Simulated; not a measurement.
# ScGa3 (Pm-3m): notebook

One crystal, ScGa3, is run at these levels: PBE; tasks: single point.

Everything below comes from runs of the program. Logs are shortened: lines on timing, memory, paths and dates and some standing lists are left out, and cuts for length are marked.

### 1 The crystal as given

It takes space group Pm-3m (No. 221, cubic). Conventional cell: a = 4.095 Å, b = 4.095 Å, c = 4.095 Å, α = 90.00°, β = 90.00°, γ = 90.00°. Around Ga (site symmetry 4/mmm) lie 8 Ga at 2.90 Å and 4 Sc at 2.90 Å. Sc (site symmetry m-3m) has 12 Ga at 2.90 Å as nearest neighbours.

### 2 Single point, PBE

Input file input.yaml:

```yaml
crystal:
  lattice:
    - [4.095, 0.0, 0.0]
    - [0.0, 4.095, 0.0]
    - [0.0, 0.0, 4.095]
  atoms:
    - { symbol: Ga, position: [0.5, 0.5, 0.0] }
    - { symbol: Ga, position: [0.5, 0.0, 0.5] }
    - { symbol: Ga, position: [0.0, 0.5, 0.5] }
    - { symbol: Sc, position: [0.0, 0.0, 0.0] }
hamiltonian:
  xc: pbe
  pseudopotentials: { kind: paw }
kpoints:
  mp_grid: { grid: [7, 7, 7] }
scf:
  occupations: { method: gaussian, width: 0.019 }
output:
  forces: true
  stress: true
  eigenvalues: true
```

Potentials or basis: built-in PAW.

The run is started by

```console
dft run input.yaml --threads 2 --pin off --max-ram 5632MiB --backend cpu --events-out ev --progress --plain --runs-dir out
```

The program printed:

```text
Warning: RAYON_NUM_THREADS=2 ignored (pool sized by the plan → 2); use --threads N
Engine: dft, x86_64-unknown-linux-gnu
Pseudopotentials: kind: paw
Pseudopotential: Ga, paw, valence charge 13, recommended cutoff 420 eV (normal), Ga.paw
Pseudopotential: Sc, paw, valence charge 11, recommended cutoff 420 eV (normal), Sc.paw
Functional definition: PBE
  parameter kappa = 0.804
  parameter beta = 0.06672455060314922
  exchange = pbe_x(kappa = kappa, mu = beta*pi^2/3)
  correlation = pbe_c(beta = beta)
Crystal: 4 atoms, lattice volume = 68.669 Å³
Basis set: ecut = 420 eV, 1357 PW (Γ), exchange–correlation on 60×60×60 points (8 copies of the dense FFT grid, shifted against one another)
Bands: 30, of which v1, the nominal top of the filled ones, is band 25 counted from 1 (24 counted from 0)
Symmetry: 48 space group operations
Space group: Pm-3m (ITA 221), of the structure as read, at distance tolerance 4.1e-5 Å
k-points: 20 of 343
Non-local potential: Ga, projectors of the file, l = 0: 2, l = 1: 2, l = 2: 3, l = 3: 1
Non-local potential: Sc, projectors of the file, l = 0: 3, l = 1: 2, l = 2: 3, l = 3: 1
PAW form: soft (Blöchl's): semilocal exchange-correlation on the pseudo side does not see the compensation charge
PAW one-centre angular grid: Ga, 590 points (default); XC on 64 Gauss nodes
PAW one-centre angular grid: Sc, 590 points (default); XC on 64 Gauss nodes
Initial density: superposition of atomic densities (neutral atoms: chi_scale 0, normalization atom), corrected by the library's trained network
Initial wavefunctions: pseudopotential atomic-orbital guess
Functional: x = pbe(κ = 0.804, μ = 0.2195149727645171), c = pbe(β = 0.06672455060314922)
SCF iter   1: F=—  HF=-13486.820717 eV  |F-HF|=—  |Δ(HF+E_count)|=         —  Δρ=3.77e-3  dr2=2.74e-2  ethr=1.77e-3  ⟨swp⟩=6.0  Hψ=2205  notcnv=0
preconditioner: auto → Resta (q_TF=auto, 2.588 Å⁻¹)  ε∞=4.8  [insulator: Δε(μ)=0.026 eV  Ē_g=15.899 eV  σ=0.019 eV  W_gap=0.55  n_scr=18 (ndim 8)  ℏωp=31.0 eV  f_vac=0.000  D(μ)=11.82/eV (n_scr^D=202)  ε∞_Penn≈4.8]
SCF iter   2: F=—  HF=-13486.817325 eV  |F-HF|=—  |Δ(HF+E_count)|=   3.39e-3  Δρ=1.44e-3  dr2=3.10e-3  ethr=5.48e-5  ⟨swp⟩=2.0  Hψ=827  notcnv=0  defer=16
preconditioner: auto → Kerker (q_TF=auto, 2.588 Å⁻¹)  [metal: Δε(μ)=0.001 eV  Ē_g=15.909 eV  σ=0.019 eV  W_gap=0.03  n_scr=18 (ndim 8)  ℏωp=31.0 eV  f_vac=0.000  D(μ)=14.28/eV (n_scr^D=250)]
SCF iter   3: F=—  HF=-13486.817043 eV  |F-HF|=—  |Δ(HF+E_count)|=   2.82e-4  Δρ=5.56e-4  dr2=1.62e-4  ethr=6.21e-6  ⟨swp⟩=2.0  Hψ=671  notcnv=0  defer=16
SCF iter   4: F=—  HF=-13486.817074 eV  |F-HF|=—  |Δ(HF+E_count)|=   3.09e-5  Δρ=2.76e-4  dr2=5.13e-5  ethr=3.24e-7  ⟨swp⟩=2.0  Hψ=893  notcnv=0  defer=16
SCF iter   5: F=—  HF=-13486.817027 eV  |F-HF|=—  |Δ(HF+E_count)|=   4.73e-5  Δρ=7.37e-5  dr2=2.05e-6  ethr=1.03e-7  ⟨swp⟩=2.0  Hψ=1000  notcnv=0  defer=16
SCF iter   6: F=—  HF=-13486.817027 eV  |F-HF|=—  |Δ(HF+E_count)|=   5.24e-7  Δρ=1.85e-5  dr2=4.12e-7  ethr=4.11e-9  ⟨swp⟩=3.0  Hψ=1047  notcnv=0  defer=16
SCF iter   7: F=-13486.817027 eV  HF=-13486.817027 eV  |F-HF|=7.10e-9  |Δ(HF+E_count)|=   3.36e-8  Δρ=3.57e-6  dr2=1.53e-8  ethr=2.00e-10  ⟨swp⟩=6.0  Hψ=1933  notcnv=0
SCF 1 converged in 7 iterations: F = -13486.817027 eV  dr2 = 1.53e-8
SCF converged after 7 iterations
Free energy (F): -13486.817027 eV
Harris-Foulkes:  -13486.817027 eV  (|F-HF|=7.10e-9)
Internal energy: -13486.814509 eV  (E = F + TS)
E sigma→0 (E₀):  -13486.815768 eV
Entropy (-TS):   -0.002518 eV (-0.630 meV/atom)
Fermi energy:    11.863828 eV
--- Per-component energies (eV) ---
  E_band       = -168.567166
  E_kinetic    = 611.776628
  E_local      = -5853.397710  (includes V_loc(G=0)·N_el)
  E_nonlocal   = 1351.704561
  E_hartree    = 2684.352003
  E_xc         = -315.089763
  E_vxc        = -307.592933  (∫ρ·V_xc dr)
  E_paw        = -6916.080885  (= ΣΔE_a)
  E_vpaw       = -1339.764587  (= ΣTr[D̂ρ^β])
  E_aug_tail   = -0.000382  (compensation charges beyond the density's cutoff)
  E_ewald      = -5050.078961
  E_smearing   = -0.002518  (= −TS)
  E_closure    = -0.000000  (closes the sum)
  Σ components = -13486.817027   (vs F -13486.817027, Δ=0.00e0)
--- Forces (eV/Å), atoms counted from 1 ---
  atom   1  Ga     0.00000000    -0.00000000    -0.00000000
  atom   2  Ga     0.00000000    -0.00000000     0.00000000
  atom   3  Ga     0.00000000    -0.00000000     0.00000000
  atom   4  Sc    -0.00000000     0.00000000     0.00000000
  max |Σ_I F_I| component: 3.50e-29 eV/Å
--- Stress (GPa, compression-positive) ---
        1.213811       0.000000       0.000000
        0.000000       1.213811       0.000000
        0.000000       0.000000       1.213811
  P = ⅓ Tr σ = 1.2138 GPa (12.138 kbar)
--- Band table (eV; the first three rows and the last of 20) ---
  k-point 0: bands = ["-37.4476", "-16.1254", "-16.1254", "-16.1254", "-3.2314", "-3.2088", "-3.2088", "-3.2088", "-3.0804", "-3.0804", "-2.9444", "-2.9444", "-2.9444", "-2.8797", "-2.8797", "-2.7681", "-2.7546", "-2.7546", "-2.7546", "0.9506", "8.7194", "8.7194", "9.9308", "9.9308", "9.9308", "13.6032", "13.6032", "13.6032", "14.9392", "15.3763"]
  k-point 1: bands = ["-37.4474", "-16.1315", "-16.1252", "-16.1252", "-3.2143", "-3.2038", "-3.1896", "-3.1896", "-3.0746", "-3.0647", "-2.9491", "-2.9430", "-2.9430", "-2.8914", "-2.8794", "-2.7789", "-2.7786", "-2.7786", "-2.7545", "1.1396", "7.4019", "8.8767", "9.9932", "9.9932", "10.9459", "13.4590", "13.4590", "13.6224", "14.2541", "15.2461"]
  k-point 2: bands = ["-37.4469", "-16.1451", "-16.1248", "-16.1248", "-3.1916", "-3.1701", "-3.1351", "-3.1351", "-3.0602", "-3.0235", "-2.9604", "-2.9415", "-2.9415", "-2.9251", "-2.8794", "-2.8422", "-2.8422", "-2.8081", "-2.7545", "1.6962", "5.6564", "9.3512", "10.1257", "10.1257", "12.1275", "12.6711", "13.2927", "13.2927", "13.6663", "15.2950"]
  k-point 19: bands = ["-37.4444", "-16.1470", "-16.1464", "-16.1464", "-3.1350", "-3.1194", "-3.1194", "-3.1163", "-3.0528", "-3.0528", "-3.0388", "-2.9500", "-2.9340", "-2.9340", "-2.9049", "-2.9049", "-2.7905", "-2.7905", "-2.7744", "5.3860", "6.2557", "6.2557", "7.9514", "8.9964", "8.9964", "9.1182", "14.4126", "14.4126", "14.5629", "15.4837"]
```

Run time: 0.96 s. Hardware: 2 threads of Intel Xeon Platinum 8488C (Sapphire Rapids), shared host; peak memory 0.42 GiB.

What came out:

```
Free energy            : -13486.8170 eV
Pressure               : 1.2 GPa
Band gap on the k mesh : none (metal or under the smearing width)
```

Levels at points of the mesh, in eV from the Fermi level:
```csv
k point,band 21,band 22,band 23,band 24,band 25,band 26,band 27,band 28,band 29,band 30
"(0.00, 0.00, 0.00)",-3.14,-3.14,-1.93,-1.93,-1.93,1.74,1.74,1.74,3.08,3.51
```

### 3 Single point, PBE

Changes to input.yaml since step 2:

```diff
@@ -16,3 +16,3 @@
 scf:
-  occupations: { method: gaussian, width: 0.019 }
+  occupations: { method: gaussian, width: 0.02 }
 output:
@@ -21 +21,5 @@
   eigenvalues: true
+  write_density: true
+  write_potential: true
+  elf: true
+  volumetric_format: npy
```

Potentials or basis: built-in PAW.

The run is started by

```console
dft run input.yaml --threads 2 --pin off --max-ram 5632MiB --backend cpu --events-out ev --progress --plain --runs-dir out
```

It took 1.2 s on 2 threads of Intel Xeon Platinum 8488C (Sapphire Rapids), shared host; peak memory 0.43 GiB.

Results (log left out):

| Quantity | Value |
| --- | --- |
| Free energy | -13486.8172 eV |
| Pressure | 1.2 GPa |
| Band gap on the k mesh | none (metal or under the smearing width) |

Levels at points of the mesh, in eV from the Fermi level:
```
           k point  band 23  band 24  band 25  band 26  band 27  band 28
(0.00, 0.00, 0.00)    -1.93    -1.93    -1.93     1.74     1.74     1.74
```

### 4 Single point, PBE

Changes to input.yaml since step 3:

```diff
@@ -16,3 +16,3 @@
 scf:
-  occupations: { method: gaussian, width: 0.02 }
+  occupations: { method: gaussian, width: 0.021 }
 output:
@@ -21,5 +21 @@
   eigenvalues: true
-  write_density: true
-  write_potential: true
-  elf: true
-  volumetric_format: npy
```

The run is started by

```console
dft run input.yaml --threads 2 --pin off --max-ram 5632MiB --backend cpu --events-out ev --progress --plain --runs-dir out
```

Run time: 0.95 s. Hardware: 2 threads of Intel Xeon Platinum 8488C (Sapphire Rapids), shared host; peak memory 0.43 GiB.

Results (log left out):

| Property | Result |
| --- | --- |
| Free energy | -13486.8173 eV |
| Pressure | 1.2 GPa |
| Band gap on the k mesh | none (metal or under the smearing width) |

Levels at points of the mesh, in eV from the Fermi level:
```tsv
k point	band 23	band 24	band 25	band 26	band 27	band 28
(0.00, 0.00, 0.00)	-1.93	-1.93	-1.93	1.74	1.74	1.74
```

### 5 Single point, PBE

Changes to input.yaml since step 4:

```diff
@@ -16,3 +16,3 @@
 scf:
-  occupations: { method: gaussian, width: 0.021 }
+  occupations: { method: gaussian, width: 0.022 }
 output:
```

The run is started by

```console
dft run input.yaml --threads 2 --pin off --max-ram 5632MiB --backend cpu --events-out ev --progress --plain --runs-dir out
```

It took 0.95 s on 2 threads of Intel Xeon Platinum 8488C (Sapphire Rapids), shared host; peak memory 0.43 GiB.

Results (log left out):

| Item | Value |
| --- | --- |
| Free energy | -13486.8174 eV |
| Pressure | 1.2 GPa |
| Band gap on the k mesh | none (metal or under the smearing width) |

Levels at points of the mesh, in eV from the Fermi level:
| k point | band 22 | band 23 | band 24 | band 25 | band 26 | band 27 | band 28 | band 29 |
| --- | --- | --- | --- | --- | --- | --- | --- | --- |
| (0.00, 0.00, 0.00) | -3.14 | -1.93 | -1.93 | -1.93 | 1.74 | 1.74 | 1.74 | 3.08 |

### 6 Summary

| smearing | gap on the mesh (eV) | pressure (GPa) |
| --- | --- | --- |
| gaussian 0.019 eV | none | 1.2 |
| gaussian 0.02 eV | none | 1.2 |
| gaussian 0.021 eV | none | 1.2 |
| gaussian 0.022 eV | none | 1.2 |

Alike in all rows: task single point; level PBE; potentials or basis built-in PAW; no spin polarisation; cell as given; k mesh 7 × 7 × 7; cutoff (eV) 420.

Every run on the cell as given and a fine mesh finds a metal.

Total energies depend on the potentials used, so only differences within one code and one set of settings carry meaning.
